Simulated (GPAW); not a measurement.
The system is Ru.

```
CELL_PARAMETERS angstrom
2.70580 0.00000 0.00000
-1.35290 2.34329 0.00000
0.00000 0.00000 4.28190
ATOMIC_POSITIONS crystal
Ru 0.66667 0.33333 0.75000
Ru 0.33333 0.66667 0.25000
```

| Item | Value |
| --- | --- |
| Program | GPAW 26.7.0 |
| Task | relaxation of cell and atoms |
| Functional | PBEsol |
| Dispersion | D3(BJ) |
| Potentials or basis | PAW data sets generated in the run's folder for this functional |
| Cutoff | 600 eV |
| Basis | pw |
| k mesh | 8 × 8 × 5 |
| Occupations | fermi-dirac, width 0.05 eV |
| Spin | no spin polarisation |

At the start: pressure -14.5 GPa; volume 13.57 Å³/atom.

**Question.** How do energy, volume and symmetry change on relaxing?

**Answer.** Over 3 steps the energy falls by 26.5 meV/atom and the volume is 12.98 Å³/atom (-4.4 %); space group P6_3/mmc (No. 194, to 0.05 Å).

Step by step:
```
step  energy change (eV)  largest force (eV/Å)  pressure (GPa)  volume (Å³)
   1              0.0000                0.0001          -14.52        27.15
   2             -0.0449                0.0001           -6.20        26.44
   3             -0.0530                0.0002            0.41        25.95
```

Final structure:
```
CELL_PARAMETERS angstrom
2.66627 0.00000 0.00000
-1.33314 2.30906 0.00000
0.00000 0.00000 4.21526
ATOMIC_POSITIONS crystal
Ru 0.66667 0.33333 0.75000
Ru 0.33333 0.66667 0.25000
```

Caveat: the real-space grid changes only in steps as the cell moves; pairwise dispersion overbinds metals, which lowers pressure and volume.

Cost: the PBEsol+D3(BJ) cell relaxation behind this (2 atoms in its input) needed 43 s of wall time on one thread of Intel Xeon Platinum 8259CL (Skylake/Cascade Lake). The host was shared with other jobs.
